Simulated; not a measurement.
# Nb (Im-3m): a series of runs

The runs below take Nb through elastic constants, phonons, band structure, with LDA, PBE, PBEsol, RPBE, revPBE.

Everything below comes from runs of the program. Logs are shortened: lines on timing, memory, paths and dates and some standing lists are left out, and cuts for length are marked.

## Step 1: Starting point

The structure is cubic, space group Im-3m (No. 229). The conventional cell has a = 3.328 Å, b = 3.328 Å, c = 3.328 Å, α = 90.00°, β = 90.00°, γ = 90.00°. Nb (site symmetry m-3m) is surrounded by 8 Nb at 2.88 Å.

## Step 2: Elastic constants, LDA

The input, input.yaml:

```yaml
crystal:
  lattice:
    - [-1.66395, 1.66395, 1.66395]
    - [1.66395, -1.66395, 1.66395]
    - [1.66395, 1.66395, -1.66395]
  atoms:
    - { symbol: Nb, position: [0.0, 0.0, 0.0] }
hamiltonian:
  xc: lda
  pseudopotentials: { kind: paw }
kpoints:
  mp_grid: { grid: [8, 8, 8] }
scf:
  occupations: { method: fermi_dirac, width: 0.05 }
output:
  forces: true
  stress: true
elastic:
  mode: clamped_ion
  stencil: two_point
```

Potentials or basis: built-in PAW.

On the command line:

```bash
> dft run input.yaml --threads 2 --pin off --max-ram 5632MiB --backend cpu --events-out ev --progress --plain --runs-dir out
```

The program printed:

```text
Warning: RAYON_NUM_THREADS=2 ignored (pool sized by the plan → 2); use --threads N
Engine: dft, x86_64-unknown-linux-gnu
Pseudopotentials: kind: paw
Pseudopotential: Nb, paw, valence charge 13, recommended cutoff 420 eV (normal), Nb.paw
Functional definition: SPW92
  exchange = slater_x
  correlation = pw_c
Crystal: 1 atoms, lattice volume = 18.428 Å³
Basis set: ecut = 420 eV, 369 PW (Γ)
Bands: 11, of which v1, the nominal top of the filled ones, is band 7 counted from 1 (6 counted from 0)
Symmetry: 48 space group operations
Space group: Im-3m (ITA 229), of the structure as read, at distance tolerance 2.6e-5 Å
k-points: 29 of 512
Non-local potential: Nb, projectors of the file, l = 0: 3, l = 1: 2, l = 2: 2, l = 3: 1
PAW form: soft (Blöchl's): semilocal exchange-correlation on the pseudo side does not see the compensation charge
PAW frozen core: Nb, regenerated for the run's functional, and the local potential with it (the file was generated under x = pbe(κ = 0.804, μ = 0.2195149727645171), c = pbe(β = 0.06672455060314922))
PAW one-centre angular grid: Nb, 590 points (default); XC on 64 Gauss nodes
Initial density: superposition of atomic densities (neutral atoms: chi_scale 0, normalization atom), corrected by the library's trained network
Initial wavefunctions: pseudopotential atomic-orbital guess
Functional: x = slater, c = lda
SCF iter   1: F=—  HF=-4442.577175 eV  |F-HF|=—  |Δ(HF+E_count)|=         —  Δρ=7.55e-3  dr2=4.05e-3  ethr=1.77e-3  ⟨swp⟩=5.0  Hψ=1867  notcnv=0
preconditioner: auto → none  [metal: Δε(μ)=0.087 eV  Ē_g=7.450 eV  σ=0.050 eV  W_gap=0.38  n_scr=0 (ndim 8)  ℏωp=19.3 eV  f_vac=0.000  D(μ)=1.28/eV (n_scr^D=12)]
SCF iter   2: F=—  HF=-4442.576095 eV  |F-HF|=—  |Δ(HF+E_count)|=   1.08e-3  Δρ=3.50e-3  dr2=6.14e-4  ethr=3.12e-5  ⟨swp⟩=1.8  Hψ=588  notcnv=0
SCF iter   3: F=—  HF=-4442.575939 eV  |F-HF|=—  |Δ(HF+E_count)|=   1.56e-4  Δρ=6.10e-4  dr2=2.99e-5  ethr=4.73e-6  ⟨swp⟩=2.0  Hψ=442  notcnv=0
SCF iter   4: F=—  HF=-4442.575931 eV  |F-HF|=—  |Δ(HF+E_count)|=   7.86e-6  Δρ=9.27e-5  dr2=5.94e-7  ethr=2.30e-7  ⟨swp⟩=2.1  Hψ=392  notcnv=0
SCF iter   5: F=—  HF=-4442.575931 eV  |F-HF|=—  |Δ(HF+E_count)|=   6.76e-7  Δρ=1.93e-5  dr2=3.46e-8  ethr=4.57e-9  ⟨swp⟩=2.0  Hψ=501  notcnv=0
SCF iter   6: F=—  HF=-4442.575931 eV  |F-HF|=—  |Δ(HF+E_count)|=   1.61e-8  Δρ=2.52e-6  dr2=5.08e-10  ethr=2.66e-10  ⟨swp⟩=2.3  Hψ=497  notcnv=0
SCF iter   7: F=—  HF=-4442.575931 eV  |F-HF|=—  |Δ(HF+E_count)|=  2.36e-10  Δρ=1.12e-7  dr2=8.71e-13  ethr=3.90e-12  ⟨swp⟩=2.0  Hψ=495  notcnv=0
SCF iter   8: F=-4442.575931 eV  HF=-4442.575931 eV  |F-HF|=9.09e-13  |Δ(HF+E_count)|=  9.09e-13  Δρ=3.24e-9  dr2=2.65e-16  ethr=1.00e-12  ⟨swp⟩=4.6  Hψ=1047  notcnv=0
SCF 1 converged in 8 iterations: F = -4442.575931 eV  dr2 = 2.65e-16
Crystal: 1 atoms, lattice volume = 18.391 Å³
Symmetry: 16 space group operations
k-points: 59 of 512
Initial density: handed on by an earlier stage of this run
Initial wavefunctions: those handed on with the density
iter 1 solved again at ethr=4.05e-8 eV; its pass at ethr=3.10e-3 eV (dr2=5.26e-6 eV) is discarded
SCF iter   1: F=—  HF=-4442.578597 eV  |F-HF|=—  |Δ(HF+E_count)|=         —  Δρ=1.92e-4  dr2=2.65e-6  ethr=4.05e-8  ⟨swp⟩=2.9  Hψ=4732  notcnv=0  defer=6
preconditioner: auto → none  [metal: Δε(μ)=0.074 eV  Ē_g=7.454 eV  σ=0.050 eV  W_gap=0.33  n_scr=0 (ndim 8)  ℏωp=19.4 eV  f_vac=0.000  D(μ)=1.33/eV (n_scr^D=12)]
SCF iter   2: F=—  HF=-4442.578597 eV  |F-HF|=—  |Δ(HF+E_count)|=   3.72e-7  Δρ=9.10e-5  dr2=5.76e-7  ethr=2.04e-8  ⟨swp⟩=1.0  Hψ=642  notcnv=0  defer=6
SCF iter   3: F=—  HF=-4442.578597 eV  |F-HF|=—  |Δ(HF+E_count)|=   3.26e-7  Δρ=3.31e-6  dr2=1.08e-9  ethr=4.43e-9  ⟨swp⟩=1.0  Hψ=642  notcnv=0  defer=6
SCF iter   4: F=—  HF=-4442.578597 eV  |F-HF|=—  |Δ(HF+E_count)|=  2.27e-10  Δρ=9.86e-7  dr2=5.74e-11  ethr=8.29e-12  ⟨swp⟩=2.2  Hψ=1001  notcnv=0  defer=6
SCF iter   5: F=—  HF=-4442.578597 eV  |F-HF|=—  |Δ(HF+E_count)|=  7.28e-12  Δρ=2.34e-7  dr2=3.30e-12  ethr=4.42e-13 (applied; sched 1.00e-12)  ⟨swp⟩=2.1  Hψ=986  notcnv=0  defer=7
SCF iter   6: F=-4442.578597 eV  HF=-4442.578597 eV  |F-HF|=0.00e0  |Δ(HF+E_count)|=  1.82e-12  Δρ=2.12e-8  dr2=2.87e-14  ethr=1.00e-12  ⟨swp⟩=3.0  Hψ=2352  notcnv=0
SCF 2 converged in 6 iterations: F = -4442.578597 eV  dr2 = 2.87e-14
Crystal: 1 atoms, lattice volume = 18.465 Å³
iter 1 solved again at ethr=6.15e-12 eV; its pass at ethr=3.10e-3 eV (dr2=7.99e-10 eV) is discarded
SCF iter   1: F=—  HF=-4442.573154 eV  |F-HF|=—  |Δ(HF+E_count)|=         —  Δρ=3.51e-6  dr2=8.53e-10  ethr=6.15e-12  ⟨swp⟩=2.6  Hψ=4587  notcnv=0  defer=5
preconditioner: auto → none  [metal: Δε(μ)=0.077 eV  Ē_g=7.424 eV  σ=0.050 eV  W_gap=0.35  n_scr=0 (ndim 8)  ℏωp=19.3 eV  f_vac=0.000  D(μ)=1.33/eV (n_scr^D=12)]
SCF iter   2: F=—  HF=-4442.573154 eV  |F-HF|=—  |Δ(HF+E_count)|=  1.66e-10  Δρ=1.54e-6  dr2=1.55e-10  ethr=6.15e-12  ⟨swp⟩=1.0  Hψ=642  notcnv=0  defer=5
SCF iter   3: F=—  HF=-4442.573154 eV  |F-HF|=—  |Δ(HF+E_count)|=  2.55e-11  Δρ=1.24e-7  dr2=1.42e-12  ethr=1.19e-12  ⟨swp⟩=1.0  Hψ=642  notcnv=0  defer=5
SCF iter   4: F=-4442.573154 eV  HF=-4442.573154 eV  |F-HF|=0.00e0  |Δ(HF+E_count)|=  9.09e-13  Δρ=2.49e-8  dr2=6.89e-14  ethr=1.00e-12  ⟨swp⟩=4.4  Hψ=2056  notcnv=0
SCF 3 converged in 4 iterations: F = -4442.573154 eV  dr2 = 6.89e-14
Symmetry: 8 space group operations
k-points: 95 of 512
iter 1 solved again at ethr=1.44e-8 eV; its pass at ethr=3.10e-3 eV (dr2=1.87e-6 eV) is discarded
SCF iter   1: F=—  HF=-4442.575926 eV  |F-HF|=—  |Δ(HF+E_count)|=         —  Δρ=1.87e-4  dr2=3.69e-6  ethr=1.44e-8  ⟨swp⟩=3.3  Hψ=7685  notcnv=0  defer=7
preconditioner: auto → none  [metal: Δε(μ)=0.067 eV  Ē_g=7.439 eV  σ=0.050 eV  W_gap=0.31  n_scr=0 (ndim 8)  ℏωp=19.3 eV  f_vac=0.000  D(μ)=1.33/eV (n_scr^D=12)]
SCF iter   2: F=—  HF=-4442.575925 eV  |F-HF|=—  |Δ(HF+E_count)|=   1.11e-6  Δρ=7.44e-5  dr2=3.75e-7  ethr=1.44e-8  ⟨swp⟩=2.1  Hψ=1563  notcnv=0  defer=7
SCF iter   3: F=—  HF=-4442.575925 eV  |F-HF|=—  |Δ(HF+E_count)|=   6.58e-8  Δρ=1.56e-5  dr2=1.41e-8  ethr=2.89e-9  ⟨swp⟩=1.0  Hψ=1036  notcnv=0  defer=7
SCF iter   4: F=—  HF=-4442.575925 eV  |F-HF|=—  |Δ(HF+E_count)|=  7.90e-10  Δρ=5.34e-7  dr2=1.52e-11  ethr=1.08e-10  ⟨swp⟩=1.0  Hψ=1036  notcnv=0  defer=7
SCF iter   5: F=—  HF=-4442.575925 eV  |F-HF|=—  |Δ(HF+E_count)|=  1.36e-11  Δρ=1.49e-7  dr2=2.65e-12  ethr=1.17e-13 (applied; sched 1.00e-12)  ⟨swp⟩=2.0  Hψ=1664  notcnv=0  defer=9
SCF iter   6: F=-4442.575925 eV  HF=-4442.575925 eV  |F-HF|=9.09e-13  |Δ(HF+E_count)|=    0.00e0  Δρ=4.20e-8  dr2=7.71e-14  ethr=1.00e-12  ⟨swp⟩=3.0  Hψ=4005  notcnv=0
SCF 4 converged in 6 iterations: F = -4442.575925 eV  dr2 = 7.71e-14
iter 1 solved again at ethr=4.17e-11 eV; its pass at ethr=3.10e-3 eV (dr2=5.43e-9 eV) is discarded
SCF iter   1: F=—  HF=-4442.575925 eV  |F-HF|=—  |Δ(HF+E_count)|=         —  Δρ=6.08e-6  dr2=5.43e-9  ethr=4.17e-11  ⟨swp⟩=1.5  Hψ=6846  notcnv=0  defer=6
preconditioner: auto → none  [metal: Δε(μ)=0.067 eV  Ē_g=7.439 eV  σ=0.050 eV  W_gap=0.30  n_scr=0 (ndim 8)  ℏωp=19.3 eV  f_vac=0.000  D(μ)=1.33/eV (n_scr^D=12)]
SCF iter   2: F=—  HF=-4442.575925 eV  |F-HF|=—  |Δ(HF+E_count)|=   1.59e-9  Δρ=2.39e-6  dr2=5.81e-10  ethr=4.17e-11  ⟨swp⟩=2.1  Hψ=1263  notcnv=0  defer=6
SCF iter   3: F=—  HF=-4442.575925 eV  |F-HF|=—  |Δ(HF+E_count)|=  1.48e-10  Δρ=4.71e-7  dr2=2.46e-11  ethr=4.47e-12  ⟨swp⟩=1.1  Hψ=1056  notcnv=0  defer=6
SCF iter   4: F=—  HF=-4442.575925 eV  |F-HF|=—  |Δ(HF+E_count)|=  4.55e-12  Δρ=5.94e-8  dr2=2.28e-13  ethr=1.90e-13 (applied; sched 1.00e-12)  ⟨swp⟩=2.1  Hψ=1290  notcnv=0  defer=9
SCF iter   5: F=-4442.575925 eV  HF=-4442.575925 eV  |F-HF|=0.00e0  |Δ(HF+E_count)|=  1.82e-12  Δρ=1.40e-8  dr2=8.66e-15  ethr=1.00e-12  ⟨swp⟩=3.9  Hψ=2811  notcnv=0
SCF 5 converged in 5 iterations: F = -4442.575925 eV  dr2 = 8.66e-15
SCF converged after 8 iterations
Free energy (F): -4442.575931 eV
Harris-Foulkes:  -4442.575931 eV  (|F-HF|=9.09e-13)
Internal energy: -4442.564245 eV  (E = F + TS)
E sigma→0 (E₀):  -4442.570088 eV
Entropy (-TS):   -0.011686 eV (-11.686 meV/atom)
Fermi energy:    16.909709 eV
--- Per-component energies (eV) ---
  E_band       = -76.668516
  E_kinetic    = 394.335296
  E_local      = -711.633481  (includes V_loc(G=0)·N_el)
  E_nonlocal   = 124.364484
  E_hartree    = 219.711904
  E_xc         = -174.084737
  E_vxc        = -212.177929  (∫ρ·V_xc dr)
  E_paw        = -2965.081457  (= ΣΔE_a)
  E_vpaw       = -110.980699  (= ΣTr[D̂ρ^β])
  E_aug_tail   = 0.000005  (compensation charges beyond the density's cutoff)
  E_ewald      = -1330.601953
  E_core_change = 0.425694  (= ΣΔE_core)
  E_smearing   = -0.011686  (= −TS)
  E_closure    = 0.000000  (closes the sum)
  Σ components = -4442.575931   (vs F -4442.575931, Δ=0.00e0)
--- Forces (eV/Å), atoms counted from 1 ---
  atom   1  Nb    -0.00000000    -0.00000000    -0.00000000
  max |Σ_I F_I| component: 2.67e-32 eV/Å
--- Stress (GPa, compression-positive) ---
      -11.828323       0.000000       0.000000
        0.000000     -11.828323       0.000000
       -0.000000       0.000000     -11.828323
  P = ⅓ Tr σ = -11.8283 GPa (-118.283 kbar)
--- Band table (eV; the first three rows and the last of 29) ---
  k-point 0: bands = ["-37.2307", "-12.6311", "-12.6311", "-12.6311", "11.1567", "17.3677", "17.3677", "17.3677", "20.1960", "20.1960", "31.1445"]
  k-point 1: bands = ["-37.1980", "-12.8304", "-12.6923", "-12.6327", "11.7614", "17.0123", "17.2485", "17.9626", "19.7633", "20.2085", "31.5621"]
  k-point 2: bands = ["-37.1183", "-13.2924", "-12.8372", "-12.6365", "13.0681", "16.2713", "16.9252", "19.6267", "19.6964", "20.3455", "31.2448"]
  k-point 28: bands = ["-36.8436", "-13.5072", "-13.5072", "-13.5072", "13.4264", "13.4264", "22.4781", "22.4781", "22.4781", "25.8947", "25.8947"]
--- Elastic constants: 2 strain directions × 2 members + reference (group order 48) ---
  dense FFT box of the reference and of every strained cell: 20×20×20
  strains applied: 11, 23; error gains: componentwise 1.00 (the most a stress slope's error grows in a printed constant), spectral 1.73 (1 for all six strains in a standard setting)
  C = ∂σ_k/∂η_j (tension-positive GPa; Voigt order 11 22 33 23 13 12):
       240.533    105.482    105.482     -0.000      0.000      0.000
       105.482    240.533    105.482     -0.000      0.000      0.000
       105.482    105.482    240.533     -0.000      0.000      0.000
         0.000      0.000     -0.000     31.846     -0.000     -0.000
         0.000      0.000      0.000      0.000     31.846     -0.000
        -0.000      0.000      0.000     -0.000     -0.000     31.846
  reference stress σ⁰ (GPa):     11.828     11.828     11.828     -0.000      0.000     -0.000
  C* (energy form; C + prestress term) asymmetry max|C*_kj − C*_jk| = 7.105e-14 GPa — a small one proves nothing (zero by symmetry where the batch's group is 432, −43m or m−3m); a large one is finite-difference/SCF noise where every solve meets its electron count
  moduli (Voigt/Reuss/Hill, GPa): K = 150.50/150.50/150.50   G = 46.12/40.38/43.25   E = 118.40   ν = 0.369
  mechanically stable: yes (min eigenvalue of sym C = 31.85 GPa)
  strain η (Voigt 11):  stress-route row diagonal C_11 = 240.53 GPa, energy-path curvature d²(F+E_count+ΔE)/dδ²/Ω₀ = 240.69 GPa
         δ    σ_11 (GPa)             F (eV)   n_scf  n_hpsi   n_pw
    -2.000e-3      11.3459       -4442.5785971       6   11123    372
     2.000e-3      12.3080       -4442.5731538       4    8697    372
  strain η (Voigt 23):  stress-route row diagonal C_44 = 31.85 GPa, energy-path curvature d²(F+E_count+ΔE)/dδ²/Ω₀ = 26.03 GPa
         δ    σ_23 (GPa)             F (eV)   n_scf  n_hpsi   n_pw
    -2.000e-3      -0.0637       -4442.5759253       6   18221    372
     2.000e-3       0.0637       -4442.5759253       5   14490    372
```

It took 2.9 s on 2 threads of Intel Xeon at 2.70GHz, shared host; peak memory 0.31 GiB.

What came out:

```
Free energy                     : -4442.5759 eV
Pressure                        : -11.8 GPa
Band gap on the k mesh          : none (metal or under the smearing width)
Elastic constants C11, C12, C44 : 241, 105, 32 GPa
Voigt bulk modulus              : 150 GPa
```

Levels at points of the mesh, in eV from the Fermi level:
| k point | band 2 | band 3 | band 4 | band 5 | band 6 | band 7 | band 8 | band 9 | band 10 | band 11 |
| --- | --- | --- | --- | --- | --- | --- | --- | --- | --- | --- |
| (0.00, 0.00, 0.00) | -29.54 | -29.54 | -29.54 | -5.75 | 0.46 | 0.46 | 0.46 | 3.29 | 3.29 | 14.23 |
| (0.00, 0.00, -0.50) | -30.82 | -29.95 | -29.55 | -3.52 | -1.50 | 2.36 | 3.30 | 3.96 | 6.32 | 11.67 |
| (-0.50, -0.50, -0.50) | -30.42 | -30.42 | -30.42 | -3.48 | -3.48 | 5.57 | 5.57 | 5.57 | 8.99 | 8.99 |

Elastic tensor in Voigt notation (GPa, in the Cartesian axes of the cell as first typed):
```
241 105 105   0   0   0
105 241 105   0   0   0
105 105 241   0   0   0
  0   0   0  32   0   0
  0   0   0   0  32   0
  0   0   0   0   0  32
```

Caveat: the cell is more than 3 GPa from zero pressure, which shifts response properties; elastic constants of metals need much finer meshes, so these are rough; the PAW data sets come from PBE, with cores solved anew for the run's functional, which leaves a small shift of forces and pressure.

## Step 3: Phonons, PBE

The input, input.yaml:

```yaml
crystal:
  lattice:
    - [-1.66395, 1.66395, 1.66395]
    - [1.66395, -1.66395, 1.66395]
    - [1.66395, 1.66395, -1.66395]
  atoms:
    - { symbol: Nb, position: [0.0, 0.0, 0.0] }
hamiltonian:
  xc: pbe
  pseudopotentials: { kind: paw }
kpoints:
  mp_grid: { grid: [8, 8, 8] }
scf:
  occupations: { method: fermi_dirac, width: 0.05 }
phonons:
  method: dfpt
  qmesh: [4, 4, 4]
  temperatures: { t_max: 1000, t_step: 100 }
  qpath:
    path:
      - [[0.0, 0.0, 0.0], [0.5, -0.5, 0.5], [0.0, 0.0, 0.5], [0.0, 0.0, 0.0], [0.25, 0.25, 0.25], [0.5, -0.5, 0.5]]
      - [[0.25, 0.25, 0.25], [0.0, 0.0, 0.5]]
    npoints: 8
```

Potentials or basis: built-in PAW.

On the command line:

```bash
> dft run input.yaml --threads 2 --pin off --max-ram 5632MiB --backend cpu --events-out ev --progress --plain --runs-dir out
```

The program printed:

```text
Warning: RAYON_NUM_THREADS=2 ignored (pool sized by the plan → 2); use --threads N
[... 3 set-up lines as earlier in the session ...]
Functional definition: PBE
  parameter kappa = 0.804
  parameter beta = 0.06672455060314922
  exchange = pbe_x(kappa = kappa, mu = beta*pi^2/3)
  correlation = pbe_c(beta = beta)
Crystal: 1 atoms, lattice volume = 18.428 Å³
[... 68 lines left out ...]
  q = [0.0000, 0.0000, 0.0000] (star 1, of the zone-centre solve; hermiticity 8.65e-9, symmetrization 2.45e-8): -0.00 0.00 0.00
  q = [0.0000, 0.0000, 0.2500] (star 12, 2 solved perturbations in 452 linear systems a pass and spin channel, the states on 288 of 512 k-point pairs; hermiticity 1.34e-7, symmetrization 5.73e-8): 79.73 87.92 130.40
  q = [0.0000, 0.0000, -0.5000] (star 6, 2 solved perturbations in 245 linear systems a pass and spin channel, the states on 150 of 512 k-point pairs; hermiticity 8.00e-8, symmetrization 4.05e-8): 128.24 176.49 180.84
  q = [0.0000, 0.2500, 0.2500] (star 24, 2 solved perturbations in 800 linear systems a pass and spin channel, the states on 512 of 512 k-point pairs; hermiticity 2.90e-7, symmetrization 4.96e-14): 119.40 121.28 192.00
  q = [0.2500, 0.2500, 0.2500] (star 2, 1 solved perturbation on 87 of 512 k-point pairs; hermiticity 3.84e-10, symmetrization 1.92e-10): 190.13 190.13 190.13
  q = [0.2500, 0.2500, -0.2500] (star 6, 2 solved perturbations in 264 linear systems a pass and spin channel, the states on 164 of 512 k-point pairs; hermiticity 2.76e-8, symmetrization 1.33e-8): 124.97 124.97 199.00
  q = [0.2500, -0.5000, -0.5000] (star 12, 2 solved perturbations in 452 linear systems a pass and spin channel, the states on 288 of 512 k-point pairs; hermiticity 2.05e-7, symmetrization 1.01e-7): 157.40 177.42 191.78
  q = [-0.5000, -0.5000, -0.5000] (star 1, 1 solved perturbation on 59 of 512 k-point pairs; hermiticity 6.89e-8, symmetrization 3.45e-8): 220.67 220.67 220.67
  sum rule: each row above includes the acoustic sum rule's correction from the zone centre's row sums; it moved no ω² by more than (0.13 cm⁻¹)²
  mesh force constants: q→R imaginary residual 0.00e0; ASR residual 5.675e-6 → 0.000e0 eV/Å²; symmetrization residual 1.776e-15 eV/Å²
  interpolated dispersion: 50 rows × 3 modes
  density of states and harmonic sums: on the 28×28×28 q-mesh, interpolated from the force constants of a 4×4×4 supercell (no non-analytic term)
  largest difference from the sums on the solved wave vectors: F 1.77e-2 eV, S 2.18e-5 and C_V 4.03e-6 eV/K
  zero-point energy: 0.026786 eV/cell   skipped modes (ω ≤ 0): 3   left out of the sums: 4.56e-5 of the cell's modes: C_V's classical limit lies that fraction below 3 k_B per atom; for a crystal, a wire or a layer, F and S can be off by more, and a phonons.interpolated_qmesh denser along its periods is the remedy for the sampling
```

phbands.tsv:

```text
# q_distance	omega_0_inv_cm	omega_1_inv_cm	omega_2_inv_cm	omega_0_thz	omega_1_thz	omega_2_thz
# format = dft-phbands/1
# lo_to_splitting: not included (the non-analytic LO-TO correction is not applied to the interpolated dynamical matrix; polar crystals: no LO-TO splitting at GAMMA, and LO and other optical branches, acoustic branches and sound speeds, and with them the density of states and the thermodynamics, can be off between the wave vectors that the force constants were sampled on, most near GAMMA; a larger extent of the force constants narrows that region and is not shown to mend the acoustic slopes)
# jumps = 41
# n_points = 50
0.000000	0.000000	0.000000	0.000000	0.000000	0.000000	0.000000
0.236004	8.955287	8.955287	67.721777	0.268473	0.268473	2.030248
0.472008	35.678615	35.678615	132.985355	1.069618	1.069618	3.986801
0.708012	76.952096	76.952096	181.654494	2.306966	2.306966	5.445865
0.944017	124.970380	124.970380	199.001646	3.746518	3.746518	5.965919
1.180021	168.893403	168.893403	190.901029	5.063297	5.063297	5.723069
[... 33 lines left out ...]
7.623899	214.074268	215.470794	215.470794	6.417785	6.459652	6.459652
7.828284	220.669624	220.669624	220.669624	6.615509	6.615509	6.615509

7.828284	190.132589	190.132589	190.132589	5.700032	5.700032	5.700032
7.946286	177.035537	186.460803	198.988057	5.307392	5.589954	5.965512
8.064288	161.549557	177.050222	202.896585	4.843134	5.307832	6.082687
8.182291	146.476672	166.302934	202.215585	4.391260	4.985637	6.062271
8.300293	134.837106	159.709400	198.125506	4.042315	4.787967	5.939653
8.418295	128.484414	160.443950	192.297433	3.851866	4.809989	5.764932
8.536297	126.901127	166.761574	186.521372	3.804400	4.999386	5.591770
8.654299	127.651102	173.625601	182.354233	3.826884	5.205165	5.466842
8.772301	128.235670	176.487453	180.842728	3.844409	5.290961	5.421529
```

phdos.tsv:

```text
# omega_inv_cm	omega_thz	g_bin_mean(omega)[modes/inv_cm]
# format = dft-phdos/2
# interpolated_qmesh = 28 28 28
# force_constants_supercell = 4 4 4
# lo_to_splitting: not included (the non-analytic LO-TO correction is not applied to the interpolated dynamical matrix; polar crystals: no LO-TO splitting at GAMMA, and LO and other optical branches, acoustic branches and sound speeds, and with them the density of states and the thermodynamics, can be off between the wave vectors that the force constants were sampled on, most near GAMMA; a larger extent of the force constants narrows that region and is not shown to mend the acoustic slopes)
# g_bin_mean(omega): the modes in a bin one row spacing wide, centred on omega, divided by that spacing. A flat band (one whose frequency is the same at every q-point) is counted whole in the row whose bin holds it (on the edge of two bins, in the lower row). The modes of the run's own cell are the sum of g_bin_mean times the row spacing in inv_cm (a plain sum, not the trapezoid rule); for a one-atom cell on a GAMMA-only q-mesh every row is zero, so that sum is 0, not 3
0.000000	0.000000	8.185971e-7
0.441339	0.013231	2.128353e-5
0.882678	0.026462	8.022252e-5
1.324018	0.039693	1.784542e-4
1.765357	0.052924	2.121796e-4
2.206696	0.066155	1.159980e-4
[... 493 lines left out ...]
220.228285	6.602278	3.474839e-4
220.669624	6.615509	1.336477e-5
```

Run time: 23 s. Hardware: 2 threads of Intel Xeon at 2.70GHz, shared host; peak memory 0.55 GiB.

Results:

```
Free energy              : -4552.3133 eV
Band gap on the k mesh   : none (metal or under the smearing width)
Highest phonon frequency : 221 cm⁻¹
```

Phonon frequencies in cm⁻¹ (negative: imaginary):
```csv
q point,frequencies
"(0.000, 0.000, 0.000)",0 0 0
"(0.000, 0.000, 0.250)",80 88 130
"(0.000, 0.000, -0.500)",128 176 181
"(0.000, 0.250, 0.250)",119 121 192
"(0.250, 0.250, 0.250)",190 190 190
"(0.250, 0.250, -0.250)",125 125 199
"(0.250, -0.500, -0.500)",157 177 192
"(-0.500, -0.500, -0.500)",221 221 221
```

(Continued in part 2 of 2.)
